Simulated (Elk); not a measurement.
# K2S under changes of volume

One of the cells (33.959 Å³/atom); the others are scaled copies at fixed shape and fractional positions:

```
K S
1.0
     0.00000    3.70694    3.70694
     3.70694    0.00000    3.70694
     3.70694    3.70694    0.00000
K S
2 1
Direct
  0.25000 0.25000 0.25000
  0.75000 0.75000 0.75000
  0.00000 0.00000 0.00000
```

The cell is a database's computed one.

* Program: Elk 11.2.3 (patched build)
* Functional: PBEsol
* Potentials or basis: APW+lo converged
* rgkmax: 10
* k mesh: 6 × 6 × 6
* Occupations: fermi-dirac, width 0.05 eV
* Spin: no spin polarisation

```csv
volume (Å³/atom),energy over the lowest point (meV/atom),gap on the mesh (eV)
31.921,1.76,2.42
32.601,0.00,2.37
33.280,0.08,2.32
33.959,1.81,2.27
34.638,5.01,2.23
35.317,9.53,2.18
35.997,?,?
```

Task: What does the run at 35.997 Å³/atom give?

Result: Energy over the lowest point 15.28 meV/atom; gap on the mesh 2.14 eV.

Worked out: A Birch-Murnaghan fit of order 3 (a polynomial in V^(-2/3)) to the other rows has its minimum at 32.91 Å³/atom with B0 = V·E''(V) = 20.0 GPa and B' = 4.4. It gives 15.24 meV/atom at 35.997 Å³/atom, against the run's 15.28. A straight line through the other rows of the gap, of slope -2.36 eV per unit of ln V, extrapolates to 2.14 eV, against the run's 2.14.

Energies are extrapolated to zero smearing.

A mesh can miss the band edges.

Time and hardware: 7 timed runs behind this (PBEsol equation of state; inputs of 3 atoms) took 35 to 40 s of wall time each (median 38 s), on 8 threads of Arm Neoverse V1. Launch command: `OMP_NUM_THREADS=8 elk`. The hosts were shared with other jobs, which can slow a run.
